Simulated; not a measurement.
A relaxation computed with an electronic-structure code, from input to last step.

```yaml
crystal:
  lattice:
    - [3.0316052817, 0.0, 0.0]
    - [-1.5158026409, 2.6254471882, 0.0]
    - [0.0, 0.0, 3.1785322085]
  atoms:
    - { symbol: Mn, position: [0.0, 0.0, 0.0], spin: 3.14 }
    - { symbol: B, position: [0.3333333333, 0.6666666667, 0.5] }
    - { symbol: B, position: [0.6666666667, 0.3333333333, 0.5] }
basis:
  ecutwfc: 500
kpoints:
  mp_grid: { grid: [18, 18, 14] }
hamiltonian:
  xc: r2scan
scf:
  occupations: { method: gaussian, width: 0.1 }
output:
  forces: true
  stress: true
  eigenvalues: true
  populations: true
magnetization:
  spin_polarized: true
relax:
  adjacent_minimum: "off"
  f_tol: 0.01
  max_steps: 30
  cell: { stress_tol: 0.1, fix: [volume] }
```

```bash
dft run input.yaml --threads 1 --pin off --max-ram 2560MiB --backend cpu --events-out ev --progress --plain --runs-dir out
```

These are results of DFT r2SCAN, scalar-relativistic, plane waves, PAW, not measurements.

The volume is held at 1.06 times that of the relaxed cell.

Of 4 frames 3 are shown, positions in Å and forces in eV/Å; the SCF threshold varies from step to step. Steps run on the plane waves of an earlier cell, with a Pulay correction in the pressure. The basis is chosen afresh for the last frame, the zero of the energies, and at times for earlier ones too; energy and pressure step there, also at an unchanged geometry.

```xyz
3
Lattice="3.0316 0.0000 0.0000 -1.5158 2.6254 0.0000 0.0000 0.0000 3.1785" Properties=species:S:1:pos:R:3:forces:R:3 pbc="T T T" step=1 free_energy_over_end_meV_per_atom=0.84 pressure_GPa=-8.93
Mn    0.0000    0.0000    0.0000    0.0000    0.0000    0.0000
B     0.0000    1.7503    1.5893    0.0000    0.0000    0.0000
B     1.5158    0.8751    1.5893    0.0000    0.0000    0.0000
3
Lattice="3.0220 0.0000 0.0000 -1.5110 2.6171 0.0000 0.0000 0.0000 3.1988" Properties=species:S:1:pos:R:3:forces:R:3 pbc="T T T" step=2 free_energy_over_end_meV_per_atom=0.06 pressure_GPa=-8.15
Mn    0.0000    0.0000    0.0000    0.0000    0.0000    0.0000
B     0.0000    1.7447    1.5994    0.0000    0.0000    0.0000
B     1.5110    0.8724    1.5994    0.0000    0.0000    0.0000
3
Lattice="3.0187 0.0000 0.0000 -1.5093 2.6142 0.0000 0.0000 0.0000 3.2058" Properties=species:S:1:pos:R:3:forces:R:3 pbc="T T T" step=4 free_energy_over_end_meV_per_atom=0.00 pressure_GPa=-7.87
Mn    0.0000    0.0000    0.0000    0.0000    0.0000    0.0000
B     0.0000    1.7428    1.6029    0.0000    0.0000    0.0000
B     1.5093    0.8714    1.6029    0.0000    0.0000    0.0000
```

It took 2.7 min on 1 thread of Arm Neoverse V1 (shared host), peak memory 0.61 GiB.

The state reached may not be the lowest one. Only parallel moments were tried here.